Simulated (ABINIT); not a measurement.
# Cu3Pd (Pm-3m) in ABINIT: further runs

The runs below take Cu3Pd through band structure, with BLYP, AM05.

Program: ABINIT 10.8.3 (patched build). These are calculated values, not measurements. Logs are shortened: lines on timing, memory, paths and dates and some standing lists are left out, and cuts for length are marked. The log counts tension as positive stress, the text compression.

### 1 The structure

Symmetry: Pm-3m, No. 221, cubic system. The conventional cell has a = 3.690 Å, b = 3.690 Å, c = 3.690 Å, α = 90.00°, β = 90.00°, γ = 90.00°. Pd (site symmetry m-3m) has 12 Cu at 2.61 Å as nearest neighbours. Around Cu (site symmetry 4/mmm) lie 4 Pd at 2.61 Å and 8 Cu at 2.61 Å.

### 2 Band structure, BLYP

Contents of run.abi:

```
# Datasets: ground state, then fixed potential
ndtset 2

# Pseudopotentials
pp_dirpath "./"
pseudos "Pd.GGA_PBE-JTH.xml, Cu.GGA_PBE-JTH.xml"

# Structure
acell 3*1.0 Angstrom
rprim
     3.6900000000     0.0000000000     0.0000000000
     0.0000000000     3.6900000000     0.0000000000
     0.0000000000     0.0000000000     3.6900000000
ntypat 2
znucl 46 29
natom 4
typat 1 2 2 2
xred
     0.0000000000     0.0000000000     0.0000000000
     0.5000000000     0.5000000000     0.0000000000
     0.5000000000     0.0000000000     0.5000000000
     0.0000000000     0.5000000000     0.5000000000

# Plane-wave basis
ecut 31.0
pawecutdg 53.0
pawxcdev 0

# Exchange and correlation
ixc -106131

# Bands and occupations
occopt 3
tsmear 0.00183747

# SCF cycle
nstep 100

# Output
iomode 3
prtwf 0
prteig 0
prtebands 0
enunit 1
prtden1 1
prtvha1 1
prtvclmb1 1
prtpot1 1

# Dataset 1
kptopt1 1
ngkpt1 7 7 7
nshiftk1 1
shiftk1 0.0 0.0 0.0
nband1 45
tolvrs1 1.0e-9

# Dataset 2: bands along G-X-M-G-R-X
iscf2 -2
getden2 1
nband2 51
nbdbuf2 4
tolwfr2 1.0e-11
kptopt2 -5
ndivsm2 8
prteig2 1
kptbounds2
     0.0000000000     0.0000000000     0.0000000000
     0.0000000000     0.5000000000     0.0000000000
     0.5000000000     0.5000000000     0.0000000000
     0.0000000000     0.0000000000     0.0000000000
     0.5000000000     0.5000000000     0.5000000000
     0.0000000000     0.5000000000     0.0000000000
```

Potentials or basis: JTH PAW PBE v2.0.

The run is started by

```console
> abinit run.abi > log 2>&1
```

run.abo:

```text
.Version 10.8.3 of ABINIT
 DATASET    1 : space group Pm -3 m (#221); Bravais cP (primitive cubic)
================================================================================
 Values of the parameters that define the memory need for DATASET  1.
     intxc =       0    ionmov =       0      iscf =      17    lmnmax =      18
     lnmax =       6     mgfft =      36  mpssoang =       3    mqgrid =    3001
     natom =       4  nloc_mem =       2    nspden =       1   nspinor =       1
    nsppol =       1      nsym =      48    n1xccc =       1    ntypat =       2
    occopt =       3   xclevel =       2
       mpw =        2817          nfft =       46656          nkpt =          20
 PAW method is used; the additional fine FFT grid is defined by:
   mgfftf=        48    nfftf =    110592
================================================================================
================================================================================

 DATASET    2 : space group Pm -3 m (#221); Bravais cP (primitive cubic)
================================================================================
 Values of the parameters that define the memory need for DATASET  2.
     intxc =       0    ionmov =       0      iscf =      -2    lmnmax =      18
     lnmax =       6     mgfft =      36  mpssoang =       3    mqgrid =    3001
     natom =       4  nloc_mem =       2    nspden =       1   nspinor =       1
    nsppol =       1      nsym =      48    n1xccc =       1    ntypat =       2
    occopt =       3   xclevel =       2
       mpw =        2829          nfft =       46656          nkpt =          53
 PAW method is used; the additional fine FFT grid is defined by:
   mgfftf=        48    nfftf =    110592
================================================================================
================================================================================

--------------------------------------------------------------------------------
------------- Echo of variables that govern the present computation ------------
--------------------------------------------------------------------------------
 -outvars: echo values of preprocessed input variables --------
            acell      1.8897261259E+00  1.8897261259E+00  1.8897261259E+00 Bohr
              amu      1.06420000E+02  6.35460000E+01
             ecut      3.10000000E+01 Hartree
           enunit           1
           getden1          0
           getden2          1
             iscf1         17
             iscf2         -2
                       outvar_i_n : Printing only first  50 k-points.
              ixc     -106131
           jdtset        1    2
[... 1276 lines left out ...]
       0.500000000000      0.000000000000      0.500000000000
       0.000000000000      0.500000000000      0.500000000000

 cartesian coordinates (angstrom) at end:
    1      0.00000000000000     0.00000000000000     0.00000000000000
    2      1.84500000000000     1.84500000000000     0.00000000000000
    3      1.84500000000000     0.00000000000000     1.84500000000000
    4      0.00000000000000     1.84500000000000     1.84500000000000
 length scales=  1.889726125908  1.889726125908  1.889726125908 bohr
              =  1.000000000000  1.000000000000  1.000000000000 angstroms
 Eigenvalues (   eV  ) for nkpt=  53  k points:
 kpt#   1, nband= 51, wtk=  1.00000, kpt=  0.0000  0.0000  0.0000 (reduced coord)
-103.25271 -103.24234 -103.24234  -75.37959  -60.76542  -60.76542  -60.76542  -60.70557
 -60.70557  -60.70557  -60.69780  -60.69780  -60.69780  -41.11500  -41.11500  -41.11500
   0.27197    3.69757    3.69757    4.38772    4.38772    4.38772    4.50575    6.06108
   6.06108    6.06108    6.93355    6.93355    7.40951    7.54071    7.54071    7.54071
   7.90675    7.90675    8.35161    8.35161    8.35161   11.02844   11.02844   11.02844
  17.01667   17.01667   17.17126   20.95805   20.95805   20.95805   23.19899   23.19899
  23.19899   27.71621   27.71622
 kpt#   2, nband= 51, wtk=  1.00000, kpt=  0.0000  0.0625  0.0000 (reduced coord)
-103.25262 -103.24243 -103.24234  -75.37958  -60.76519  -60.76519  -60.76500  -60.70565
 -60.70565  -60.70564  -60.69824  -60.69795  -60.69795  -41.11529  -41.11500  -41.11500
   0.31984    3.71804    3.72047    4.40134    4.40417    4.40417    4.51994    6.04556
   6.07348    6.07348    6.92029    6.93823    7.39726    7.49360    7.49360    7.54073
   7.88183    7.89195    8.26219    8.26219    8.35060   10.75584   11.18041   11.18041
  17.00475   17.10649   17.44949   20.85478   20.92228   20.92228   22.96382   23.06073
  23.06073   27.68441   28.00640
 kpt#   3, nband= 51, wtk=  1.00000, kpt=  0.0000  0.1250  0.0000 (reduced coord)
[... 393 lines left out ...]
 -60.71163  -60.70756  -60.70395  -60.70179  -60.70089  -41.12258  -41.11518  -41.11514
   2.95016    2.95022    4.48213    4.95852    5.19252    5.21115    5.27273    5.45778
   5.71728    5.76045    6.41748    6.42901    6.71965    6.80426    6.81664    6.86409
   6.99333    7.16581    7.29890    7.52861    7.55304    8.28381   15.55353   15.55924
  15.65014   15.72240   17.24838   18.23056   19.41190   19.51522   24.92509   26.04108
  26.04881   26.76287   26.79924
 kpt#  53, nband= 51, wtk=  1.00000, kpt=  0.0000  0.5000  0.0000 (reduced coord)
-103.24924 -103.24579 -103.24233  -75.37947  -60.75813  -60.75813  -60.75017  -60.71363
 -60.70953  -60.70953  -60.70598  -60.70112  -60.70112  -41.12263  -41.11503  -41.11503
   2.90520    2.92146    4.45526    4.94846    5.17709    5.25439    5.25439    5.44852
   5.74574    5.74574    6.48184    6.50865    6.73578    6.73578    6.82604    6.90950
   6.90950    7.11613    7.27373    7.54141    7.55072    8.32756   15.91469   15.91469
  16.04038   16.04038   16.62431   17.70748   19.05910   19.23034   26.00406   26.00406
  26.68654   26.71145   26.71442

== END DATASET(S) ==============================================================
================================================================================

 -outvars: echo values of variables after computation  --------
            acell      1.8897261259E+00  1.8897261259E+00  1.8897261259E+00 Bohr
           etotal1    -7.2261081259E+02
            fcart1    -0.0000000000E+00 -0.0000000000E+00 -0.0000000000E+00
                      -0.0000000000E+00 -0.0000000000E+00 -0.0000000000E+00
                      -0.0000000000E+00 -0.0000000000E+00 -0.0000000000E+00
                      -0.0000000000E+00 -0.0000000000E+00 -0.0000000000E+00
            rprim      3.6900000000E+00  0.0000000000E+00  0.0000000000E+00
                       0.0000000000E+00  3.6900000000E+00  0.0000000000E+00
                       0.0000000000E+00  0.0000000000E+00  3.6900000000E+00
           strten1    -4.4174019213E-04 -4.4174019213E-04 -4.4174019213E-04
                       0.0000000000E+00  0.0000000000E+00  0.0000000000E+00
           xangst      0.0000000000E+00  0.0000000000E+00  0.0000000000E+00
                       1.8450000000E+00  1.8450000000E+00  0.0000000000E+00
                       1.8450000000E+00  0.0000000000E+00  1.8450000000E+00
                       0.0000000000E+00  1.8450000000E+00  1.8450000000E+00
             xred      0.0000000000E+00  0.0000000000E+00  0.0000000000E+00
                       5.0000000000E-01  5.0000000000E-01  0.0000000000E+00
                       5.0000000000E-01  0.0000000000E+00  5.0000000000E-01
                       0.0000000000E+00  5.0000000000E-01  5.0000000000E-01
 Calculation completed.
```

It took 8.3 min on 1 thread of Arm Neoverse V2, shared host; peak memory 0.25 GiB.

What came out:

- Free energy: -19663.2419 eV
- Pressure: 13.0 GPa
- Band gap on the k mesh: none (metal or under the smearing width)
- Valence electrons inside the program's atomic spheres: Pd 17.07; Cu 17.41

Levels at the corners of the path, in eV from the Fermi level:
```tsv
point	band 35	band 36	band 37	band 38	band 39	band 40
Γ	-0.48	-0.48	-0.48	2.20	2.20	2.20
X	-1.56	-1.29	-1.28	-0.50	7.08	7.08
M	-1.67	-1.67	-0.01	-0.01	1.09	1.21
Γ	-0.48	-0.48	-0.48	2.20	2.20	2.20
R	-0.82	-0.82	-0.66	0.06	0.06	0.06
X	-1.56	-1.29	-1.28	-0.50	7.08	7.08
```

Caveat: the PAW data sets were made with another functional, which shifts forces and pressure a little.

### 3 Band structure, AM05

Changes to run.abi since step 2:

```diff
@@ -29,3 +29,3 @@
 # Exchange and correlation
-ixc -106131
+ixc -120135
```

Potentials or basis: JTH PAW PBE v2.0.

The run is started by

```console
> abinit run.abi > log 2>&1
```

run.abo:

```text
.Version 10.8.3 of ABINIT
 DATASET    1 : space group Pm -3 m (#221); Bravais cP (primitive cubic)
================================================================================
 Values of the parameters that define the memory need for DATASET  1.
     intxc =       0    ionmov =       0      iscf =      17    lmnmax =      18
     lnmax =       6     mgfft =      36  mpssoang =       3    mqgrid =    3001
     natom =       4  nloc_mem =       2    nspden =       1   nspinor =       1
    nsppol =       1      nsym =      48    n1xccc =       1    ntypat =       2
    occopt =       3   xclevel =       2
       mpw =        2817          nfft =       46656          nkpt =          20
 PAW method is used; the additional fine FFT grid is defined by:
   mgfftf=        48    nfftf =    110592
================================================================================
================================================================================

 DATASET    2 : space group Pm -3 m (#221); Bravais cP (primitive cubic)
================================================================================
 Values of the parameters that define the memory need for DATASET  2.
     intxc =       0    ionmov =       0      iscf =      -2    lmnmax =      18
     lnmax =       6     mgfft =      36  mpssoang =       3    mqgrid =    3001
     natom =       4  nloc_mem =       2    nspden =       1   nspinor =       1
    nsppol =       1      nsym =      48    n1xccc =       1    ntypat =       2
    occopt =       3   xclevel =       2
       mpw =        2829          nfft =       46656          nkpt =          53
[... 1718 lines left out ...]
 kpt#  53, nband= 51, wtk=  1.00000, kpt=  0.0000  0.5000  0.0000 (reduced coord)
-103.47302 -103.46949 -103.46595  -75.91425  -61.16667  -61.16667  -61.15885  -61.12017
 -61.11596  -61.11596  -61.11232  -61.10767  -61.10767  -41.72100  -41.71315  -41.71315
   2.10245    2.14410    3.76114    4.32209    4.54063    4.59302    4.59302    4.85972
   5.13010    5.13010    5.89776    5.91322    6.15511    6.15511    6.25927    6.31350
   6.31350    6.55605    6.65778    6.96716    6.97327    7.72121   15.10016   15.10016
  15.26836   15.26836   16.19126   16.74419   18.31672   18.59421   25.31543   25.31543
  25.60432   25.94967   25.96239

== END DATASET(S) ==============================================================
================================================================================

 -outvars: echo values of variables after computation  --------
            acell      1.8897261259E+00  1.8897261259E+00  1.8897261259E+00 Bohr
           etotal1    -7.2217962988E+02
            fcart1    -0.0000000000E+00 -0.0000000000E+00 -0.0000000000E+00
                      -0.0000000000E+00 -0.0000000000E+00 -0.0000000000E+00
                      -0.0000000000E+00 -0.0000000000E+00 -0.0000000000E+00
                      -0.0000000000E+00 -0.0000000000E+00 -0.0000000000E+00
            rprim      3.6900000000E+00  0.0000000000E+00  0.0000000000E+00
                       0.0000000000E+00  3.6900000000E+00  0.0000000000E+00
                       0.0000000000E+00  0.0000000000E+00  3.6900000000E+00
           strten1     1.8149726124E-04  1.8149726124E-04  1.8149726124E-04
                       0.0000000000E+00  0.0000000000E+00  0.0000000000E+00
           xangst      0.0000000000E+00  0.0000000000E+00  0.0000000000E+00
                       1.8450000000E+00  1.8450000000E+00  0.0000000000E+00
                       1.8450000000E+00  0.0000000000E+00  1.8450000000E+00
                       0.0000000000E+00  1.8450000000E+00  1.8450000000E+00
             xred      0.0000000000E+00  0.0000000000E+00  0.0000000000E+00
                       5.0000000000E-01  5.0000000000E-01  0.0000000000E+00
                       5.0000000000E-01  0.0000000000E+00  5.0000000000E-01
                       0.0000000000E+00  5.0000000000E-01  5.0000000000E-01
 Calculation completed.
```

Run time: 7.7 min. Hardware: 1 thread of Arm Neoverse V2, shared host; peak memory 0.25 GiB.

What came out:

| Item | Value |
| --- | --- |
| Free energy | -19651.5088 eV |
| Pressure | -5.3 GPa |
| Band gap on the k mesh | none (metal or under the smearing width) |
| Valence electrons inside the program's atomic spheres | Pd 17.02; Cu 17.36 |

Levels at the corners of the path, in eV from the Fermi level:
```tsv
point	band 34	band 35	band 36	band 37	band 38	band 39	band 40	band 41
Γ	-0.83	-0.41	-0.41	-0.41	2.02	2.02	2.02	8.21
X	-1.60	-1.50	-1.19	-1.18	-0.43	6.95	6.95	7.11
M	-1.85	-1.59	-1.59	0.03	0.03	1.09	1.21	9.26
Γ	-0.83	-0.41	-0.41	-0.41	2.02	2.02	2.02	8.21
R	-0.89	-0.89	-0.74	-0.74	-0.21	-0.21	-0.21	4.88
X	-1.60	-1.50	-1.19	-1.18	-0.43	6.95	6.95	7.11
```

Caveat: the PAW data sets were made with another functional, which shifts forces and pressure a little.
